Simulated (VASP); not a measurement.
Set up this calculation in VASP 6.6.1, as the native input.

```yaml
Task: single point
Functional: PBEsol
Potentials_or_basis: VASP PAW PBE potentials, release 64 (Hg, S)
Cutoff: 520 eV
k_mesh: 14 × 14 × 14
Occupations: gaussian, width 0.15 eV
Spin: no spin polarisation
Dipole_correction: no
Further_INCAR_settings: ALGO = Fast; EDIFF = 1e-06; NBANDS = 16
```

The structure of HgS lies in POSCAR:

```
HgS
1.0
    0.0000000000      3.1633200000      2.6946800000
    3.1633200000      0.0000000000      2.6946800000
    3.1633200000      3.1633200000      0.0000000000
Hg S
1 1
Direct
    0.0000000000      0.0000000000      0.0000000000
    0.7500000000      0.7500000000      0.7500000000
```

Measurements of this composition are mostly on another form, of space group No. 152.

The cell isn't the ideal one: strain +0.080 along x and y, -0.080 along z, atoms carried along.

These files were run (other wordings do the same):

INCAR

```
PREC = Accurate
ENCUT = 520
EDIFF = 1E-6
ISMEAR = 0
SIGMA = 0.15
LREAL = F
LASPH = T
NELM = 60
ALGO = Fast
ISIF = 2
LWAVE = F
LCHARG = F
GGA = PS
NBANDS = 16
```

KPOINTS

```
Automatic mesh
0
Gamma
  14 14 14
```

Potentials or basis: VASP PAW PBE potentials, release 64 (Hg, S).

Run with:

```sh
$ cat potpaw_PBE.64/Hg/POTCAR potpaw_PBE.64/S/POTCAR > POTCAR
$ mpirun -np 1 vasp_std > vasp.out
```

Results of the run:

```yaml
Pressure: -3.5 GPa
Band_gap_on_the_k_mesh: none (metal or under the smearing width)
```

Caveat: the PAW data sets were made with another functional, which shifts forces and pressure a little.

Run time: 3.3 min on 1 thread of Intel(R) Xeon(R) Platinum 8259CL CPU @ 2.50GHz (Skylake/Cascade Lake) (shared host), peak memory 0.34 GiB.
